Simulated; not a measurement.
## Y on a Ga site in GaN

Computed with an electronic-structure code, DFT PBE, scalar-relativistic, plane waves, PAW. Settings: 420 eV cutoff, 1×1×1 k-mesh, Gaussian smearing of 0.01 eV, collinear spin in charge +1, -1 alone.

Host crystal, relaxed:

```
Ga N
1.0
     0.00000    2.27424    2.27424
     2.27424    0.00000    2.27424
     2.27424    2.27424    0.00000
Ga N
1 1
Direct
  0.00000 0.00000 0.00000
  0.75000 0.75000 0.75000
```

Supercell of 54 atoms, rows in host cell vectors: 0 -3 3; 0 0 3; -3 0 3. Atoms relax at the host's cell, keeping the symmetry that the supercell leaves at the site. The cell is small, so energies carry finite-size errors of tenths of an eV. The zone centre alone is far too coarse a mesh for this cell, so the numbers show that error and aren't the defect's converged properties. The host's Kohn–Sham gap is 1.54 eV.

Defect: Y on a Ga site, charge 0.

Command:

```bash
dft run input.yaml --threads 4 --pin off --max-ram 10240MiB --backend cpu --events-out ev --progress --plain --runs-dir out
```

The input:

```yaml
crystal:
  lattice:
    - [0.0, 6.8227154765, -6.8227154765]
    - [6.8227154765, 6.8227154765, 0.0]
    - [6.8227154765, 0.0, -6.8227154765]
  atoms:
    - { symbol: "Y", position: [0.3333333333, 0.6666666667, 0.6666666667] }
    - { symbol: Ga, position: [0.3333333333, 1.0, 0.6666666667] }
    - { symbol: Ga, position: [0.3333333333, 0.3333333333, 0.6666666667] }
    - { symbol: Ga, position: [0.0, 0.6666666667, 0.6666666667] }
    - { symbol: Ga, position: [0.0, 0.0, 0.6666666667] }
    - { symbol: Ga, position: [0.0, 0.3333333333, 0.6666666667] }
    - { symbol: Ga, position: [0.6666666667, 0.6666666667, 0.6666666667] }
    - { symbol: Ga, position: [0.6666666667, 0.0, 0.6666666667] }
    - { symbol: Ga, position: [0.6666666667, 0.3333333333, 0.6666666667] }
    - { symbol: Ga, position: [0.3333333333, 0.6666666667, 0.3333333333] }
    - { symbol: Ga, position: [0.3333333333, 0.0, 0.3333333333] }
    - { symbol: Ga, position: [0.3333333333, 0.3333333333, 0.3333333333] }
    - { symbol: Ga, position: [0.0, 0.6666666667, 0.3333333333] }
    - { symbol: Ga, position: [0.0, 0.0, 0.3333333333] }
    - { symbol: Ga, position: [0.0, 0.3333333333, 0.3333333333] }
    - { symbol: Ga, position: [0.6666666667, 0.6666666667, 0.3333333333] }
    - { symbol: Ga, position: [0.6666666667, 0.0, 0.3333333333] }
    - { symbol: Ga, position: [0.6666666667, 0.3333333333, 0.3333333333] }
    - { symbol: Ga, position: [0.3333333333, 0.6666666667, 1.0] }
    - { symbol: Ga, position: [0.3333333333, 0.0, 1.0] }
    - { symbol: Ga, position: [0.3333333333, 0.3333333333, 1.0] }
    - { symbol: Ga, position: [0.0, 0.6666666667, 1.0] }
    - { symbol: Ga, position: [0.0, 0.0, 1.0] }
    - { symbol: Ga, position: [0.0, 0.3333333333, 1.0] }
    - { symbol: Ga, position: [0.6666666667, 0.6666666667, 1.0] }
    - { symbol: Ga, position: [0.6666666667, 0.0, 1.0] }
    - { symbol: Ga, position: [0.6666666667, 0.3333333333, 1.0] }
    - { symbol: "N", position: [0.4166666667, 0.75, 0.4166666667] }
    - { symbol: "N", position: [0.4166666667, 0.0833333333, 0.4166666667] }
    - { symbol: "N", position: [0.4166666667, 0.4166666667, 0.4166666667] }
    - { symbol: "N", position: [0.0833333333, 0.75, 0.4166666667] }
    - { symbol: "N", position: [0.0833333333, 0.0833333333, 0.4166666667] }
    - { symbol: "N", position: [0.0833333333, 0.4166666667, 0.4166666667] }
    - { symbol: "N", position: [0.75, 0.75, 0.4166666667] }
    - { symbol: "N", position: [0.75, 0.0833333333, 0.4166666667] }
    - { symbol: "N", position: [0.75, 0.4166666667, 0.4166666667] }
    - { symbol: "N", position: [0.4166666667, 0.75, 0.0833333333] }
    - { symbol: "N", position: [0.4166666667, 0.0833333333, 0.0833333333] }
    - { symbol: "N", position: [0.4166666667, 0.4166666667, 0.0833333333] }
    - { symbol: "N", position: [0.0833333333, 0.75, 0.0833333333] }
    - { symbol: "N", position: [0.0833333333, 0.0833333333, 0.0833333333] }
    - { symbol: "N", position: [0.0833333333, 0.4166666667, 0.0833333333] }
    - { symbol: "N", position: [0.75, 0.75, 0.0833333333] }
    - { symbol: "N", position: [0.75, 0.0833333333, 0.0833333333] }
    - { symbol: "N", position: [0.75, 0.4166666667, 0.0833333333] }
    - { symbol: "N", position: [0.4166666667, 0.75, 0.75] }
    - { symbol: "N", position: [0.4166666667, 0.0833333333, 0.75] }
    - { symbol: "N", position: [0.4166666667, 0.4166666667, 0.75] }
    - { symbol: "N", position: [0.0833333333, 0.75, 0.75] }
    - { symbol: "N", position: [0.0833333333, 0.0833333333, 0.75] }
    - { symbol: "N", position: [0.0833333333, 0.4166666667, 0.75] }
    - { symbol: "N", position: [0.75, 0.75, 0.75] }
    - { symbol: "N", position: [0.75, 0.0833333333, 0.75] }
    - { symbol: "N", position: [0.75, 0.4166666667, 0.75] }
  host:
    lattice:
      - [0.0, 2.2742384922, 2.2742384922]
      - [2.2742384922, 0.0, 2.2742384922]
      - [2.2742384922, 2.2742384922, 0.0]
    atoms:
      - { symbol: Ga, position: [0.0, 0.0, 0.0] }
      - { symbol: "N", position: [0.75, 0.75, 0.75] }
basis:
  ecutwfc: 420
  xc_grid: 2
kpoints:
  mp_grid: { grid: [1, 1, 1], shift: [0.0, 0.0, 0.0] }
hamiltonian:
  xc: pbe
scf:
  occupations: { method: gaussian, width: 0.01 }
output:
  forces: true
  stress: false
  eigenvalues: true
  charged_corrections:
    defect_position: [0.33333333, 0.66666667, 0.66666667]
    epsilon: [[10.9988, 0.0, 0.0], [0.0, 10.9988, 0.0], [0.0, 0.0, 10.9988]]
relax:
  adjacent_minimum: "off"
  f_tol: 0.025
  max_steps: 45
```

From the output:

```
Warning: RAYON_NUM_THREADS=4 ignored (pool sized by the plan → 4); use --threads N
Crystal: 54 atoms, lattice volume = 635.187 Å³
Basis set: ecut = 420 eV, 12339 PW (Γ), exchange–correlation on 144×144×144 points (8 copies of the dense FFT grid, shifted against one another)
Bands: 296, of which v1, the nominal top of the filled ones, is band 242 counted from 1 (241 counted from 0)
Symmetry: 24 space group operations
Space group: F-43m (ITA 216), of the structure as read, at distance tolerance 8.6e-5 Å
k-points: 1
relax step   1: F+E_penalty+E_count = -112590.83073154 eV  Δ(F+E_penalty+E_count) = +0.000e0 eV  max|allowed force component| = 2.929e0 eV/Å  Δτ_max = 0.0000 Å
relax step   2: F+E_penalty+E_count = -112592.62079255 eV  Δ(F+E_penalty+E_count) = -1.790e0 eV  max|allowed force component| = 4.125e-1 eV/Å  Δτ_max = 0.1668 Å
relax step   3: F+E_penalty+E_count = -112592.71655314 eV  Δ(F+E_penalty+E_count) = -9.576e-2 eV  max|allowed force component| = 9.859e-2 eV/Å  Δτ_max = 0.0291 Å
relax step   4: F+E_penalty+E_count = -112592.72139482 eV  Δ(F+E_penalty+E_count) = -4.842e-3 eV  max|allowed force component| = 9.801e-3 eV/Å  Δτ_max = 0.0046 Å
SCF converged after 7 iterations
Free energy (F): -112592.721395 eV
E sigma→0 (E₀):  -112592.721395 eV
Fermi energy:    10.358239 eV
```

The relaxation gained 1.89 eV in 4 steps. It took 26 s on 4 threads of Arm Neoverse V2 (shared host), peak memory 0.97 GiB.